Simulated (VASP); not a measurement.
## FeCuNi under changes of volume

One of the cells (11.120 Å³/atom); the others are scaled copies at fixed shape and fractional positions:

```
Cu Ni Fe
1.0
     2.48930    0.00000    0.00000
    -1.24465    2.15579    0.00000
     0.00000    0.00000    6.21652
Cu Ni Fe
1 1 1
Direct
  0.33333 0.66667 0.99986
  0.66667 0.33333 0.65777
  0.00000 0.00000 0.34238
```

The cell comes from a database or a generator and needn't be the stable form of this composition.

| Item | Value |
| --- | --- |
| Program | VASP 6.6.1 |
| Functional | PBE |
| Potentials or basis | VASP PAW PBE potentials, release 64 (Cu, Ni, Fe) |
| Cutoff | 520 eV |
| k mesh | 12 × 12 × 5 |
| Occupations | fermi-dirac, width 0.05 eV |
| Spin | collinear spin, ferromagnetic start |
| Starting moments | [0.6, 1.0, 3.0] μB |

```tsv
volume (Å³/atom)	energy over the lowest point (meV/atom)	pressure (GPa)	moment (μB per cell)	largest force (eV/Å)
10.248	97.28	25.7	2.78	0.738
10.466	65.88	20.4	2.87	0.661
10.684	41.26	15.6	2.96	0.591
11.120	10.14	7.2	3.08	0.465
11.338	?	?	?	?
11.556	0.00	0.4	3.16	0.350
```

Question: What does the run at 11.338 Å³/atom give?

Answer: Energy over the lowest point 2.72 meV/atom; pressure 3.7 GPa; moment 3.12 μB per cell; largest force 0.406 eV/Å.

Worked out: A Birch-Murnaghan fit of order 3 (a polynomial in V^(-2/3)) to the other rows has its minimum at 11.58 Å³/atom, just outside them, with B0 = V·E''(V) = 171 GPa and B' = 3.5 at fixed shape and positions, which overstates the stiffness. It gives 2.67 meV/atom at 11.338 Å³/atom, against the run's 2.72, and -dE/dV = 3.7 GPa, against 3.7. A parabola through the other rows of the moment, of slope 0.177 μB per Å³/atom there, gives 3.13 μB, against the run's 3.12.

Energies are extrapolated to zero smearing.

Timing: 5 timed runs behind this (PBE equation of state; inputs of 3 atoms) needed 2 to 2.1 min of wall time each (median 2 min), on one MPI rank of Intel Xeon Platinum 8488C (Sapphire Rapids). Launch command: `mpirun -np 1 vasp_std > vasp.out`. The hosts were shared with other jobs, which can slow a run.
